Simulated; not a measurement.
A plane-wave DFT run (scalar-relativistic PAW potentials unless the input names others): input and command.

```yaml
crystal:
  lattice:
    - [0.0, -2.8338, -2.8338]
    - [0.0, 2.8338, -2.8338]
    - [5.6676, 0.0, 0.0]
  atoms:
    - { symbol: Zn, position: [0.4536840991, 0.5463159009, 0.5] }
    - { symbol: Zn, position: [0.0463159009, -0.0463159009, 0.0] }
    - { symbol: Se, position: [-0.0336308291, 0.4663691709, 0.25] }
    - { symbol: Se, position: [0.5336308291, 0.0336308291, 0.75] }
basis:
  ecutwfc: 420
kpoints:
  mp_grid: { grid: [8, 8, 6] }
hamiltonian:
  xc: pbe
scf:
  occupations: { method: gaussian, width: 0.05 }
  mixing: { algorithm: broyden, beta: 1.5, ndim: 1, preconditioner: none }
  max_iter: 80
output:
  forces: true
  eigenvalues: true
  stress: true
```

```bash
dft run input.yaml --threads 2 --pin off --max-ram 5120MiB --backend cpu --events-out ev --progress --plain --runs-dir out
```

Question: Will this input run?

Answer: The program refuses it, because of mixing far too strong (scf.mixing: not typed → {"algorithm": "broyden", "beta": 1.5, "ndim": 1, "preconditioner": "none"}). Without that key it is accepted.

Abridged log:
```
Error: invalid value for `scf.mixing.beta`: must be finite and in (0, 1]; got 1.5
```